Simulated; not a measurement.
**V2O5: field gradients at two levels of theory**

Cell: a computed structure from the Materials Project (it need not be an observed phase).

Space group Pbam (No. 55); a = 5.7213, b = 10.7131, c = 3.3250 Å.

```
site  Wyckoff  site symmetry       x       y       z
   V       4g            ..m  0.7038  0.3716  0.0000
  O5       4h            ..m  0.8190  0.4022  0.5000
  O9       4g            ..m  0.0307  0.2518  0.0000
 O13       2a          ..2/m  0.5000  0.5000  0.0000
```

One atom of each set is listed.

First run. Computed with an electronic-structure code: DFT, PBE, plane waves and PAW, scalar-relativistic, 420 eV cutoff, Γ-centred 4×2×7 k-points, Fermi–Dirac smearing 0.02 eV.

| site | V_zz (10²¹ V/m²) | η |
| --- | --- | --- |
| V | 6.09 | 0.77 |
| O5 | 4.12 | 0.30 |
| O9 | -2.07 | 0.91 |
| O13 | 4.73 | 0.42 |

Second run. The same atoms and settings, except that the functional is r2SCAN and the cutoff is 500 eV.

(1) What does the second run give?

Answers

(1) 

```csv
site,V_zz,η,change of V_zz
V,6.03,0.80,-0.06
O5,4.54,0.16,+0.42
O9,2.30,0.97,–
O13,5.17,0.37,+0.44
```

The largest change of V_zz along a kept axis is on O13, from 4.73 to 5.17. In per cent, |V_zz| changes by -1 on V, +9 to +10 on O (all sites that start above 0.5, bar those whose gradient vanishes or changes sign or whose main axis turns by over 40°). On O9 the largest principal value lies along another axis in the second run, so the two V_zz can't be compared directly.

For the first run: At this cell the PBE pressure is -5 GPa, so with PBE the cell would shrink if it were relaxed. The entry's cell may itself be off. The largest force is 1.2 eV/Å, so the atoms aren't at the calculated equilibrium and relaxing them would move these values.
For the second run: At this cell the r2SCAN pressure is -10 GPa, so with r2SCAN the cell would shrink if it were relaxed. The entry's cell may itself be off. The largest force is 1.6 eV/Å, so the atoms aren't at the calculated equilibrium and relaxing them would move these values.

Run times: of two timed runs behind this (inputs of 14 atoms), the shorter took 23 s of wall time and the longer 56 s, on one thread of Arm Neoverse V2. Launch command: `dft run input.yaml --threads 1 --pin off --max-ram 2560MiB --backend cpu --events-out ev --progress --plain --runs-dir out`. The hosts were shared, so the times are rough. The program was a development build.
